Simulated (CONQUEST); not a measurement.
# CdO (Monteponite) (Fm-3m) in CONQUEST: a series of runs

The runs below take CdO (Monteponite) through single point, with PBE.

Program: CONQUEST 1.3. These are calculated values, not measurements. Logs are shortened: lines on timing, memory, paths and dates and some standing lists are left out, and cuts for length are marked.

### Step 1. The undisturbed crystal

Symmetry: Fm-3m, No. 225, cubic system. Conventional cell: a = 4.699 Å, b = 4.699 Å, c = 4.699 Å, α = 90.00°, β = 90.00°, γ = 90.00°. Cd (site symmetry m-3m) has 6 O at 2.35 Å as nearest neighbours. O (site symmetry m-3m) is surrounded by 6 Cd at 2.35 Å.

### Step 2. Single point, PBE (atoms moved at random, drawn with an rms of 0.05 Å)

File Conquest_input:

```
IO.Title CdO
IO.Coordinates coords.dat
IO.FractionalAtomicCoords T
IO.Iprint 2
IO.Iprint_init 1
General.NumberOfSpecies 2
General.PseudopotentialType hamann
AtomMove.TypeOfRun static
AtomMove.FullStress T
Grid.GridCutoff 150
DM.SolutionMethod diagon
Diag.MPMesh T
Diag.GammaCentred T
Diag.MPMeshX 8
Diag.MPMeshY 8
Diag.MPMeshZ 6
Diag.kT 0.00183747
minE.SCTolerance 1e-6
Basis.MultisiteSF T
Multisite.LFD T
Multisite.Smear T
SC.MaxIters 100
IO.AtomChargeOutput T
%block ChemicalSpeciesLabel
1 112.410 Cd
2 16.000 O
%endblock
%block Cd
Atom.NumberOfSupports 10
Atom.MultisiteRange 3
Atom.LFDRange 3
%endblock
%block O
Atom.NumberOfSupports 4
Atom.MultisiteRange 3
Atom.LFDRange 3
%endblock
```

File coords.dat:

```
    6.2789831016     0.0000000000     0.0000000000
    0.0000000000     6.2789831016     0.0000000000
    0.0000000000     0.0000000000     8.8798230596
4
  0.4960450000   0.5070000000   0.4974630000 1 T T T
  0.9960450000   0.0070000000   0.9974630000 1 T T T
  0.4974630000   0.4973590000   0.9950910000 2 T T T
  0.9974630000   0.9973590000   0.4950910000 2 T T T
```

Potentials or basis: PseudoDojo NC PBE, DZP, multi-site functions of range 3 bohr, grid cutoff 150 Ha.

Launch:

```sh
$ OMP_NUM_THREADS=1 Conquest
```

Standard output:

```text
Simulation cell dimensions:     6.2790 a0 x     6.2790 a0 x     8.8798 a0

      Atomic coordinates (a0)
         Atom         X         Y         Z  Species
            1    3.1147    3.1834    4.4174        1
            2    6.2541    0.0440    8.8573        1
            3    3.1236    3.1229    8.8362        2
            4    6.2631    6.2624    4.3963        2

         Monkhorst-Pack mesh:   8 x   8 x   6 gamma-centred
        This calculation includes non-local pseudopotentials,
         with a maximum core radius of      6.68472097

    Job title: CdO
    Job to be run: static calculation

    Ground state search:
      Support functions represented with PAO basis
      Multi-site SFs used with local filter diagonalisation
      Non-spin-polarised electrons
      Solving for the K matrix using diagonalisation
      Using Fermi-Dirac smearing

    Integration grid size:     36 x   36 x   60

    Integration grid spacing:  0.174 a0 x 0.174 a0 x 0.148 a0

    Number of species:  2
    --------------------------------------------------------
    |   #  mass (au)  Charge (e)  SF Rad (a0)  NSF  Label  |
    --------------------------------------------------------
    |   1    112.410      20.000        9.685   10  Cd     |
    |   2     16.000       6.000        7.914    4  O      |
    --------------------------------------------------------

          PAOs are contracted to multi-site support functions
          SCF tolerance:                 0.00000100
          SCF iterations:               100

    The functional used will be GGA PBE96

           radial cut-off to be used is taken to be max PAO cut-off radius for this species:    6.684721

           greatest ang. mom. for making density from PAOs:  2

           radial cut-off to be used is taken to be max PAO cut-off radius for this species:    4.914330

           greatest ang. mom. for making density from PAOs:  2
    Minimum blocs/proc is     1215. Maximum blocs/proc is     1215
    set_atom_dens: In set_atomic_density, electrons :      52.000000000000
 matrix_size & matrix_size_padH =           28          28
    Init_SFcoeff: Time for making initial multi-site SF coeffficients:           0.97397500 ms

    Screened ion int: energy:    -317.568257829856 Ha

    new_SC_potl: Starting.  Tolerance:  0.10000E-05

    PulayMixSC: Starting Pulay mixing, A_up =  0.500 A_dn =  0.500
    PulayMixSC: Spin non-polarised calculation.
    Init_SFcoeff: Time for making initial multi-site SF coeffficients:           0.61231400 ms
          Harris-Foulkes Energy            :      -383.634837381071861 Ha
          (TS=0 as O(N) or entropic contribution is negligible)
          DFT Total Energy                 :      -383.298498916453809 Ha
          Total number of electrons        :        51.999999999998920
    PulayMixSC: Pulay iteration     1 residual:              0.44020E-02
    Init_SFcoeff: Time for making initial multi-site SF coeffficients:           0.87409700 ms
          Harris-Foulkes Energy            :      -383.496830504583613 Ha
          GroundState Energy (E-(1/2)TS)   :      -383.496856512790089 Ha
          Free Energy (E-TS)               :      -383.496882520996508 Ha
          DFT Total Energy                 :      -383.372190059457864 Ha
          Total number of electrons        :        52.000009534631118
    PulayMixSC: Pulay iteration     2 residual:              0.47016E-02
    Init_SFcoeff: Time for making initial multi-site SF coeffficients:           0.85109000 ms
          Harris-Foulkes Energy            :      -383.503759573075570 Ha
          GroundState Energy (E-(1/2)TS)   :      -383.503785310812020 Ha
          Free Energy (E-TS)               :      -383.503811048548414 Ha
          DFT Total Energy                 :      -383.496415710592714 Ha
          Total number of electrons        :        52.000013341574231
    PulayMixSC: Pulay iteration     3 residual:              0.18486E-02
    Init_SFcoeff: Time for making initial multi-site SF coeffficients:           0.62344100 ms
          Harris-Foulkes Energy            :      -383.512648886769909 Ha
          GroundState Energy (E-(1/2)TS)   :      -383.512669801278832 Ha
          Free Energy (E-TS)               :      -383.512690715787812 Ha
          DFT Total Energy                 :      -383.512463524297573 Ha
          Total number of electrons        :        52.000019726727864
    PulayMixSC: Pulay iteration     4 residual:              0.30008E-03
    Init_SFcoeff: Time for making initial multi-site SF coeffficients:           0.89423100 ms
          Harris-Foulkes Energy            :      -383.514188294787118 Ha
          GroundState Energy (E-(1/2)TS)   :      -383.514206720243862 Ha
          Free Energy (E-TS)               :      -383.514225145700607 Ha
          DFT Total Energy                 :      -383.514188004464643 Ha
          Total number of electrons        :        52.000020154242662
    PulayMixSC: Pulay iteration     5 residual:              0.92691E-05
    Init_SFcoeff: Time for making initial multi-site SF coeffficients:           0.61169300 ms
          Harris-Foulkes Energy            :      -383.513932793863717 Ha
          GroundState Energy (E-(1/2)TS)   :      -383.513951326332972 Ha
          Free Energy (E-TS)               :      -383.513969858802227 Ha
          DFT Total Energy                 :      -383.513932663922901 Ha
          Total number of electrons        :        52.000021701027308
    PulayMixSC: Pulay iteration     6 residual:              0.44883E-05
    Init_SFcoeff: Time for making initial multi-site SF coeffficients:           0.91228000 ms
          Harris-Foulkes Energy            :      -383.514038557902154 Ha
          GroundState Energy (E-(1/2)TS)   :      -383.514057019560425 Ha
          Free Energy (E-TS)               :      -383.514075481218697 Ha
          DFT Total Energy                 :      -383.514038554482113 Ha
          Total number of electrons        :        52.000021625465997
    PulayMixSC: Pulay iteration     7 residual:              0.62988E-06
    PulayMixSC: Reached SCF tolerance of  0.62988E-06 after      7 iterations
      | Number of electrons      =        52.000022
      |* band energy as 2Tr[K.H] =       -62.643626729105037 Ha
      |  screened ion-ion energy =      -317.568257829856464 Ha
      |  Ha correction           =         2.025824036885351 Ha
      |  XC correction           =        -5.327985349340793 Ha
      | GS Energy as E-(1/2)TS   =      -383.514057019560425 Ha
      | Free Energy as E-TS      =      -383.514075481218697 Ha
      |* Harris-Foulkes energy   =      -383.514038557902154 Ha
      |* DFT total energy        =      -383.514038554482113 Ha
      |  estimated accuracy      =        -0.000000003420041 Ha

    force: Forces on atoms (Ha/a0)
    force:  Atom   X              Y              Z
    force:     1   0.0003882216  -0.0020879423  -0.0006153661
    force:     2   0.0003882216  -0.0020879423  -0.0006153661
    force:     3  -0.0006609421   0.0013952154   0.0019146573
    force:     4  -0.0006609421   0.0013952154   0.0019146573

    force: Maximum force :        0.00208794(Ha/a0) on atom         1 in y direction
    force: Force Residual:        0.00233862 Ha/a0
    force: Total stress:         12.75562193    -0.14728504    -0.00538014 GPa
                            -0.14710354    12.84486211     0.00621982
                            -0.00533987     0.00636222    12.65435598
    force: Average pressure:    -12.75161334 GPa

    force: Finished force
    get_E_and_F: Change in energy during last step of electronic optimisation: -0.10576E-03

    BIBLIOGRAPHY: Please consider citing the following references in the conquest.bib file

    CONQUEST:         Bowler2002pt, Miyazaki2004, Nakata2020
    Basis:            Bowler2019, Nakata2014, Nakata2015
    DM:               Bowler:2006xr
    Pseudopotentials: Hamann2013, Bowler2019
    XC functional:    Perdew1996
```

It took 43 s on 1 thread of Intel Xeon 6975P-C (Granite Rapids), shared host; peak memory 0.63 GiB.

What came out:

```
Pressure               : -12.8 GPa
Band gap on the k mesh : none (metal or under the smearing width)
Mulliken charges       : Cd +1.49; O -1.49 e
```

Caveat: Mulliken charges move with the basis; multi-site functions contract the basis, which raises the energy a little and makes forces and stress less exact; the real-space grid is too coarse here: the forces don't sum to zero and aren't listed, and the energy moves when atoms move against the grid; the basis of atomic orbitals isn't converged, which shifts pressures, moduli and gaps.

### Step 3. Single point, PBE (atoms moved at random, drawn with an rms of 0.05 Å)

Conquest_input, as its differences from that of step 2:

```diff
@@ -29,4 +29,4 @@
 Atom.NumberOfSupports 10
-Atom.MultisiteRange 3
-Atom.LFDRange 3
+Atom.MultisiteRange 5
+Atom.LFDRange 5
 %endblock
@@ -34,4 +34,4 @@
 Atom.NumberOfSupports 4
-Atom.MultisiteRange 3
-Atom.LFDRange 3
+Atom.MultisiteRange 5
+Atom.LFDRange 5
 %endblock
```

coords.dat is that of step 2.

Potentials or basis: PseudoDojo NC PBE, DZP, multi-site functions of range 5 bohr, grid cutoff 150 Ha.

Launch:

```sh
$ OMP_NUM_THREADS=1 Conquest
```

Run time: 61 s. Hardware: 1 thread of Intel Xeon 6975P-C (Granite Rapids), shared host; peak memory 0.64 GiB.

The run converged. Its results:

| Item | Value |
| --- | --- |
| Pressure | 9.4 GPa |
| Band gap on the k mesh | 0.26 eV |
| Mulliken charges | Cd +1.43; O -1.43 e |

Caveat: Mulliken charges move with the basis; multi-site functions contract the basis, which raises the energy a little and makes forces and stress less exact; the real-space grid is too coarse here: the forces don't sum to zero and aren't listed, and the energy moves when atoms move against the grid; the basis of atomic orbitals isn't converged, which shifts pressures, moduli and gaps. A k mesh can miss the band edges.

### Step 4. For comparison

An earlier run on the cell as given: functional PBE; potentials or basis PseudoDojo NC PBE, DZP, grid cutoff 150 Ha; k mesh 8 × 8 × 6; occupations fermi-dirac, width 0.05 eV; no spin polarisation.

* Pressure: 8.2 GPa
* Band gap on the k mesh: none (metal or under the smearing width)
* Mulliken charges: Cd +0.86; O -0.86 e
